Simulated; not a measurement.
# H2SO4: do the settings matter for the field gradients?

Cell: a Materials Project structure (computed, not necessarily an observed phase).

Space group Cc (No. 9); a = 9.0245, b = 4.7733, c = 8.2190 Å, β = 112.69°.

```
site  Wyckoff  site symmetry       x       y       z
  H1       4a              1  0.4542  0.9379  0.3952
  H3       4a              1  0.7777  0.9413  0.0829
   S       4a              1  0.5082  0.5936  0.2529
  O7       4a              1  0.4837  0.7871  0.1116
  O8       4a              1  0.5098  0.7555  0.4218
 O11       4a              1  0.8543  0.8970  0.2027
 O12       4a              1  0.1450  0.9120  0.3196
```

One atom of each set is listed; the run and its k-mesh use a cell of 14 atoms with edges of 5.10, 5.10, 8.22 Å.

Reference run. All values are calculated (DFT, PBE, plane waves and PAW, scalar-relativistic, 420 eV cutoff, Γ-centred 5×5×3 k-points, Fermi–Dirac smearing 0.02 eV), not measured.

Problem. The input is changed as follows: `basis.ecutwfc`: not typed → 120 eV; `scf.max_iter`: not typed → 80. What happens to V_zz (10²¹ V/m²) and η?

Solution. 

```csv
site,V_zz reference,η reference,V_zz changed,η changed
H1,3.63,0.10,6.35,0.09
H3,3.79,0.13,6.57,0.10
S,-7.03,0.35,-9.86,0.56
O7,12.20,0.01,3.39,0.02
O8,15.52,0.82,4.41,0.96
O11,15.71,0.96,-4.71,0.92
O12,12.47,0.14,3.46,0.26
```

The largest change of V_zz along a kept axis is on O8, from 15.52 to 4.41. In per cent, |V_zz| changes by +73 to +75 on H, +40 on S, -72 on O (all sites that start above 0.5, bar those whose gradient vanishes or changes sign or whose main axis turns by over 40°). Where |V_zz| stays above 0.1 and the axes keep their order, η moves most on S, from 0.35 to 0.56. On O11 the largest principal value lies along another axis in the second run, so the two V_zz can't be compared directly. At these positions the changed run has forces up to 6.6 eV/Å, so its atoms aren't at their own equilibrium. Its pressure is 19 GPa, against 1 GPa in the reference run. SCF iterations: 8 and 9. New warnings: cutoff below recommended. The changed input holds a cutoff far too low, so its numbers aren't properties of the crystal.

On the reference run: The largest force is 0.4 eV/Å, so the atoms aren't at the calculated equilibrium and relaxing them would move these values.

Cost: of two timed runs behind this (inputs of 14 atoms), the shorter took 7.6 s of wall time and the longer 24 s, on one thread of Arm Neoverse V1. Launch command: `dft run input.yaml --threads 1 --pin off --max-ram 2560MiB --backend cpu --events-out ev --progress --plain --runs-dir out`. The hosts were shared, and the program was a development build.
